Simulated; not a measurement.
# Deforming NbN

```xyz
4
Lattice="2.9670 0.0000 0.0000 -1.4835 2.5695 0.0000 0.0000 0.0000 5.5380" Properties=species:S:1:pos:R:3 pbc="T T T"
Nb    0.0000    1.7130    1.3845
Nb    1.4835    0.8565    4.1535
N     0.0000    0.0000    0.0000
N     0.0000    0.0000    2.7690
```

Atoms are numbered in the order listed.

The cell comes from COD entry 1539168, which wasn't checked; take it as a given geometry.

Computed with DFT, PBEsol, all-electron LAPW, scalar-relativistic.

Numerical set-up: a Γ-centred 14×14×7 k mesh, Fermi–Dirac smearing of 0.05 eV, basis error target 0.5 meV/atom, no spin polarisation.

The unchanged cell is at -3.73 GPa.

In a metal, stresses and small energies carry noise from the k mesh.

x, y and z are the Cartesian axes of the cell as listed; fractional coordinates follow a strain, and an engineering shear is twice the off-diagonal strain component.

(1) One change gave: energy change +8 meV/atom; stress change (xx, yy, zz, yz, xz, xy) 0.45, 0.49, 0.35, -3.91, -3.92, -3.97 GPa, compression positive; change of the force on Nb1 (0.034, -0.002, -0.017) eV/Å. Which change was it?
A. equal xy, yz and zx engineering shear strains of +3 %
B. equal xy, yz and zx engineering shear strains of -1 %
C. equal xy, yz and zx engineering shear strains of +1 %
D. equal xy, yz and zx engineering shear strains of -3 %
E. equal xy, yz and zx engineering shear strains of +2 %
F. equal xy, yz and zx engineering shear strains of -2 %

Answers

(1) E. For equal xy, yz and zx engineering shear strains of -3 %: energy change +19 meV/atom; stress change (xx, yy, zz, yz, xz, xy) 1.06, 1.13, 0.83, 6.37, 6.39, 6.43 GPa, compression positive; change of the force on Nb1 (-0.114, -0.005, -0.041) eV/Å. For equal xy, yz and zx engineering shear strains of -1 %: energy change +2 meV/atom; stress change (xx, yy, zz, yz, xz, xy) 0.12, 0.12, 0.09, 2.07, 2.07, 2.11 GPa, compression positive; change of the force on Nb1 (-0.027, 0.000, -0.004) eV/Å. For equal xy, yz and zx engineering shear strains of -2 %: energy change +8 meV/atom; stress change (xx, yy, zz, yz, xz, xy) 0.48, 0.49, 0.36, 4.20, 4.20, 4.26 GPa, compression positive; change of the force on Nb1 (-0.064, -0.002, -0.018) eV/Å. For equal xy, yz and zx engineering shear strains of +1 %: energy change +2 meV/atom; stress change (xx, yy, zz, yz, xz, xy) 0.12, 0.12, 0.09, -2.00, -2.00, -2.04 GPa, compression positive; change of the force on Nb1 (0.019, 0.000, -0.004) eV/Å. For equal xy, yz and zx engineering shear strains of +3 %: energy change +17 meV/atom; stress change (xx, yy, zz, yz, xz, xy) 0.97, 1.11, 0.77, -5.73, -5.74, -5.77 GPa, compression positive; change of the force on Nb1 (0.045, -0.005, -0.039) eV/Å.

Cost: 7 timed runs behind this (inputs of 4 atoms) took 35 s to 10 min of wall time each (median 9.6 min), on one thread of AMD EPYC 9R45 (Zen 5) or Arm Neoverse V1. Launch command: `dft run input.yaml --threads 1 --pin off --max-ram 6144MiB --backend cpu --events-out ev --progress --plain --runs-dir out`. The hosts were shared, so the times are rough. The program was a development build.
